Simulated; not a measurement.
# TiAl2: the cost of one run

Computed with an electronic-structure code (DFT r²SCAN, scalar-relativistic, unless a step's input says otherwise).

### 1 The structure to begin with

The structure is orthorhombic, space group Cmmm (No. 65). The conventional cell has a = 3.911 Å, b = 12.076 Å, c = 3.989 Å, α = 90.00°, β = 90.00°, γ = 90.00°. Ti (site symmetry m2m) has 10 Al at 2.72 to 2.87 Å and 2 Ti at 2.98 Å as nearest neighbours. Al (site symmetry mmm) is surrounded by 4 Ti at 2.72 Å and 8 Al at 2.79 to 2.88 Å. Al (site symmetry mmm) has 4 Ti at 2.75 Å and 8 Al at 2.79 to 2.86 Å as nearest neighbours. Al (site symmetry m2m) has 6 Al at 2.71 to 2.88 Å and 6 Ti at 2.80 to 2.87 Å as nearest neighbours.

As a file:

```cif
data_structure
_symmetry_space_group_name_H-M 'P 1'
_symmetry_Int_Tables_number 1
_cell_length_a 6.3465
_cell_length_b 6.3465
_cell_length_c 3.9889
_cell_angle_alpha 90.000
_cell_angle_beta 90.000
_cell_angle_gamma 144.109
_cell_volume 94.19
loop_
_atom_site_label
_atom_site_type_symbol
_atom_site_fract_x
_atom_site_fract_y
_atom_site_fract_z
_atom_site_occupancy
Ti1 Ti 0.84334 0.15666 0.00000 1
Ti2 Ti 0.15666 0.84334 0.00000 1
Al1 Al 0.50000 0.50000 0.00000 1
Al2 Al 0.00000 0.00000 0.50000 1
Al3 Al 0.67235 0.32765 0.50000 1
Al4 Al 0.32765 0.67235 0.50000 1
```

The cell is one relaxed in the Materials Project, used as it stands.

Atoms are numbered in the order of the input: Ti1, Ti2, Al3, Al4, Al5, Al6.

### 2 Full-potential LAPW

The input, input.yaml:

```yaml
crystal:
  lattice:
    - [1.9554675547, -6.0377694237, 0.0]
    - [1.9554675547, 6.0377694237, 0.0]
    - [0.0, 0.0, 3.98894172]
  atoms:
    - { symbol: Ti, position: [0.84334424, 0.15665576, 0.0] }
    - { symbol: Ti, position: [0.15665576, 0.84334424, 0.0] }
    - { symbol: Al, position: [0.5, 0.5, 0.0] }
    - { symbol: Al, position: [0.0, 0.0, 0.5] }
    - { symbol: Al, position: [0.67234982, 0.32765018, 0.5] }
    - { symbol: Al, position: [0.32765018, 0.67234982, 0.5] }
kpoints:
  mp_grid: { grid: [8, 8, 7] }
  band_path:
    path:
      - [0.0, 0.0, 0.0]
      - [-0.5, 0.5, 0.0]
      - [-0.2762233511, 0.7237766489, 0.0]
      - [0.2762233511, 0.2762233511, 0.0]
      - [0.0, 0.0, 0.0]
      - [0.0, 0.0, 0.5]
      - [0.2762233511, 0.2762233511, 0.5]
      - [-0.2762233511, 0.7237766489, 0.5]
      - [-0.5, 0.5, 0.5]
    npoints: 14
scf:
  occupations: { method: fermi_dirac, width: 0.05 }
hamiltonian:
  xc: r2scan
  pseudopotentials: { kind: all_electron, lapw: { basis_error: 0.0005 } }
output:
  forces: true
  stress: true
  eigenvalues: true
  fatbands: true
  populations: true
  dos: { projected: true, de: 0.2, e_range: [-14, 8] }
```

Started as:

```bash
$ dft run input.yaml --threads 2 --pin off --max-ram 6144MiB --backend cpu --events-out ev --progress --plain --runs-dir out
```

Q: Estimate wall time and peak memory on 2 threads of Arm Neoverse N1, shared host.

About 2.6 min, with a peak of 1.1 GiB.
